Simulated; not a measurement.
## YRh: from pressures at one cell to lattice constants

```
Y Rh
1.0
     3.40700    0.00000    0.00000
     0.00000    3.40700    0.00000
     0.00000    0.00000    3.40700
Y Rh
1 1
Cartesian
  1.7035 1.7035 1.7035
  0.0000 0.0000 0.0000
```

Conventional cell: a = 3.407 Å, b = 3.407 Å, c = 3.407 Å, α = 90.00°, β = 90.00°, γ = 90.00°. Y (atom 1) is surrounded by 8 Rh at 2.95 Å. Rh (atom 2) has 8 Y at 2.95 Å as nearest neighbours.

The cell is COD entry 2310893, as deposited and not checked against the literature; nothing was relaxed.

All-electron LAPW, scalar-relativistic.

Sampling and basis: a Γ-centred 11×11×11 k mesh, Fermi–Dirac smearing of 0.05 eV, basis error target 1 meV/atom, no spin polarisation.

With PBE, a Birch–Murnaghan fit over five volumes gives V0 = 20.24 Å³/atom, B0 = 109.3 GPa and B0′ = 4.32. At the listed cell (19.77 Å³/atom) the functionals give these pressures:

```tsv
functional	P (GPa)
PBE	2.66
LDA	-5.91
PBEsol	-2.46
r²SCAN	0.95
```

Task: Taking the stiffness at this cell, B = B0 + B0′P = 120.8 GPa, to hold for all functionals, estimate each one's zero-pressure volume for this shape.

Result: Murnaghan's form from the cell, V0 = V (1 − B0′P/B)^(−1/B0′), gives LDA 18.92, PBEsol 19.39, r²SCAN 19.93 Å³/atom, against 20.24 for PBE; in length, LDA -2.2 %, PBEsol -1.4 %, r²SCAN -0.5 % from PBE. Each functional's own stiffness differs, by 20 to 30 % at times, and the shifts of volume are uncertain by as much.

Task: A second LDA run at V/V(cell) = 0.96 gives -1.16 GPa. Use both LDA points to improve its estimate.

Result: The mean modulus over that step is −ΔP/Δln V = 116 GPa. A Murnaghan curve with the same B0′ through both points has B0 = 132 GPa and V0 = 18.81 Å³/atom, which replaces the first estimate of 18.92.

Task: A second PBEsol run at V/V(cell) = 1.04 gives -6.45 GPa. Use both PBEsol points to improve its estimate.

Result: The mean modulus over that step is −ΔP/Δln V = 102 GPa. A Murnaghan curve with the same B0′ through both points has B0 = 121 GPa and V0 = 19.36 Å³/atom, which replaces the first estimate of 19.39.

Task: A second r²SCAN run at V/V(cell) = 1.04 gives -3.42 GPa. Use both r²SCAN points to improve its estimate.

Result: The mean modulus over that step is −ΔP/Δln V = 111 GPa. A Murnaghan curve with the same B0′ through both points has B0 = 117 GPa and V0 = 19.93 Å³/atom, which confirms the first estimate of 19.93.

Timing: 11 timed runs behind this (inputs of 2 atoms) needed 13 to 31 s of wall time each (median 20 s), on one thread of Arm Neoverse V1 or Arm Neoverse V2. Launch command: `dft run input.yaml --threads 1 --pin off --max-ram 2048MiB --backend cpu --events-out ev --progress --plain --runs-dir out`. The hosts were shared, so the times are rough. The program was a development build.
